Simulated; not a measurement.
# Stress against strain in TiO2

```yaml
crystal:
  lattice:
    - [4.59400, 0.00000, 0.00000]
    - [0.00000, 4.59400, 0.00000]
    - [0.00000, 0.00000, 2.95900]
  atoms:
    - { symbol: Ti, position: [0.00000, 0.00000, 0.00000] }
    - { symbol: Ti, position: [0.50000, 0.50000, 0.50000] }
    - { symbol: O, position: [0.30600, 0.30600, 0.00000] }
    - { symbol: O, position: [0.19400, 0.80600, 0.50000] }
    - { symbol: O, position: [0.69400, 0.69400, 0.00000] }
    - { symbol: O, position: [0.80600, 0.19400, 0.50000] }
```

Atoms are numbered in the order listed.

The cell comes from COD entry 9007432, which wasn't checked; take it as a given geometry.

These are results of DFT, PBE, all-electron LAPW, scalar-relativistic, not measurements.

Sampling and basis: a Γ-centred 7×7×10 k mesh, Fermi–Dirac smearing of 0.05 eV, basis error target 0.5 meV/atom, no spin polarisation.

The strain is applied along the Cartesian axes of the cell as listed (the other components stay zero). Fractional coordinates are held (clamped ions).

σ is the change of stress from the unstrained cell, whose pressure is 5.40 GPa (positive in compression); in σ tension is positive, so slopes are stress–strain coefficients at that pressure.

Only quantities that a quadratic follows smoothly over the whole series are listed; rougher ones are left out.

```tsv
εxx = εyy	σzz (GPa)	σxx (GPa)
-0.0300	-12.77	-17.20
-0.0100	-3.85	-5.21
0.0000	0.00	0.00
0.0100	3.48	4.75
0.0200	6.61	9.08
0.0300	9.42	13.01
```

(1) Fit the series and read off the stiffness at zero strain.

(2) One run, at εxx = εyy = -0.0200, is withheld. Predict its row.

## Answers

(1) Least-squares fits y = p0 + p1 x + p2 x² to the rows give σzz (GPa): p1 = 369, p2 = -1900; σxx (GPa): p1 = 503, p2 = -2300. So C13 + C23 = 369 GPa and C11 + C12 = 503 GPa, for these axes.

(2) The fits give -8.13, -10.99; the run gave -8.09, -10.93.

Time and hardware: 7 timed runs behind this (inputs of 6 atoms) took 38 to 57 s of wall time each (median 40 s), on 2 threads of Intel Xeon Platinum 8488C (Sapphire Rapids). Launch command: `dft run input.yaml --threads 2 --pin off --max-ram 6144MiB --backend cpu --events-out ev --progress --plain --runs-dir out`. The hosts were shared, so the times are rough. The program was a development build.
